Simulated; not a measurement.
# ZrS: equation of state with r2SCAN

ZrS:

```
CELL_PARAMETERS angstrom
0.00000 2.62500 2.62500
2.62500 0.00000 2.62500
2.62500 2.62500 0.00000
ATOMIC_POSITIONS crystal
Zr 0.00000 0.00000 0.00000
S 0.50000 0.50000 0.50000
```

* Program: an electronic-structure code
* Task: equation of state
* Functional: r2SCAN
* Potentials or basis: all-electron LAPW, scalar-relativistic
* Basis error allowed: 0.001 eV/atom
* k mesh: 9 × 9 × 9
* Occupations: fermi-dirac, width 0.05 eV
* Spin: no spin polarisation

| Item | Value |
| --- | --- |
| Equilibrium volume | 17.83 Å³/atom |
| Bulk modulus | 140 GPa |
| Pressure derivative of the bulk modulus | 4.4 |

Energy against volume, from the lowest point:
| volume (Å³/atom) | energy (meV/atom) |
| --- | --- |
| 17.003 | 17.86 |
| 17.364 | 5.24 |
| 17.726 | 0.00 |
| 18.088 | 1.39 |
| 18.450 | 8.69 |
| 18.811 | 21.30 |
| 19.173 | 38.67 |

All runs of the series together: 25 s on 1 thread of AMD EPYC 9B45 (Zen 5), on a shared host.
